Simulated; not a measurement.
Starting structure of a cell relaxation (symmetry kept):

```
Sn Au
1.0
     2.59101    1.49592    4.87966
    -2.59101    1.49592    4.87966
     0.00000   -2.99184    4.87966
Sn Au
1 5
Direct
  0.00000 0.00000 0.00000
  0.67058 0.67058 0.67058
  0.32942 0.32942 0.32942
  0.50000 0.17334 0.82666
  0.82666 0.50000 0.17334
  0.17334 0.82666 0.50000
```

All numbers below come from an electronic-structure code, DFT LDA, scalar-relativistic, plane waves, PAW.

Settings: cutoff 420 eV, Γ-centred mesh 12×12×12 on the computed 6-atom cell, Gaussian smearing of 0.10 eV; no spin polarisation.

Q: What does it relax to?

A: The volume goes down by 1.50 Å³/atom to 17.41 Å³/atom, and the energy falls by 54.5 meV/atom. Final structure:
```cif
data_structure
_symmetry_space_group_name_H-M 'P 1'
_symmetry_Int_Tables_number 1
_cell_length_a 5.5665
_cell_length_b 5.5665
_cell_length_c 5.5665
_cell_angle_alpha 53.860
_cell_angle_beta 53.860
_cell_angle_gamma 53.860
_cell_volume 104.46
loop_
_atom_site_label
_atom_site_type_symbol
_atom_site_fract_x
_atom_site_fract_y
_atom_site_fract_z
_atom_site_occupancy
Sn1 Sn 0.00000 0.00000 0.00000 1
Au1 Au 0.67051 0.67051 0.67051 1
Au2 Au 0.32949 0.32949 0.32949 1
Au3 Au 0.50000 0.17313 0.82687 1
Au4 Au 0.82687 0.50000 0.17313 1
Au5 Au 0.17313 0.82687 0.50000 1
```

Spin–orbit coupling is left out, which can shift energies with elements as heavy as these.

Cost: 1 run of about 13 core-minutes, on Arm Neoverse V2 (shared hosts).